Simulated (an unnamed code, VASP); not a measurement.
# Two plane-wave programs on ZrB2

```
CELL_PARAMETERS angstrom
3.16711 0.00000 0.00000
-1.58355 2.74280 0.00000
0.00000 0.00000 3.55171
ATOMIC_POSITIONS crystal
Zr 0.00000 0.00000 0.00000
B 0.33333 0.66667 0.50000
B 0.66667 0.33333 0.50000
```

Alike in both runs: functional r2SCAN; k mesh 15 × 15 × 12; occupations gaussian, width 0.1 eV; no spin polarisation.

The unnamed code relaxed the structure, and its values are those at the end. VASP's run is a single point on that final structure, the one shown.

```csv
,VASP,unnamed code
version,VASP 6.6.1,unnamed code
potentials or method,"VASP PAW PBE potentials, release 64 (Zr_sv, B)","scalar-relativistic, plane waves, PAW"
plane-wave cutoff (eV),520,500
valence electrons in the cell,18,18
```

VASP gave:

```
gap on the k mesh at the Fermi level (eV) : none
pressure (GPa)                            : 0.1
```

Question: Which values does the unnamed code return?

Answer: gap on the k mesh at the Fermi level (eV): none; pressure (GPa): 0.0.

A gap of «none» marks a metal or a gap that the smearing closes.

Caveats: the PAW data sets were made with another functional, which shifts forces and pressure a little (VASP).
